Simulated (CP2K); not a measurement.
The system is TaN.

```
CELL_PARAMETERS angstrom
5.51034 0.00000 0.00000
-2.53023 4.31421 0.00000
-0.66359 0.46453 2.79611
ATOMIC_POSITIONS crystal
Ta 0.33419 0.66670 0.49934
Ta 0.66628 0.33385 0.50213
Ta 0.99708 0.99648 0.99916
N 0.39061 0.99966 0.99680
N 0.60955 0.60773 0.99838
N 0.00229 0.39559 0.00419
```

Base run:

| Quantity | Value |
| --- | --- |
| Program | CP2K 2026.2 |
| Functional | TPSS |
| Potentials or basis | POTENTIAL_UZH Ta GTH-PBE-q13, N GTH-PBE-q5; DZVP-MOLOPT-PBE-GTH basis |
| Density cutoff | 9184 eV |
| k mesh | 6 × 6 × 9 |
| Occupations | fermi-dirac, width 0.05 eV |
| Spin | no spin polarisation |

Its results: band gap on the k mesh none (metal or under the smearing width); pressure 32.3 GPa; largest force 3.950 eV/Å.

Problem. The run is repeated on the same cell with these changes: functional from TPSS to AM05. What comes out?

Solution. Band gap on the k mesh none (metal or under the smearing width); pressure 24.1 GPa; largest force 3.809 eV/Å.

Caveats: the potentials were made for another functional, which shifts forces and pressure; the basis of atomic orbitals isn't converged, which shifts pressures, moduli and gaps; the pressure on the cell as given is tens of GPa (some runs); spin-orbit coupling is left out, which moves the levels of the heavy elements (some runs).

Wall time of the runs with 6 atoms in the input: AM05 single point, 2.8 min; TPSS band structure, 5.6 min. They ran on one thread of Arm Neoverse V2. Launch command of the longer: `OMP_NUM_THREADS=1 cp2k.psmp -i tan_bands.inp -o tan_bands.out`. Each time covers all that its run computed. The hosts were shared, so the times are rough.
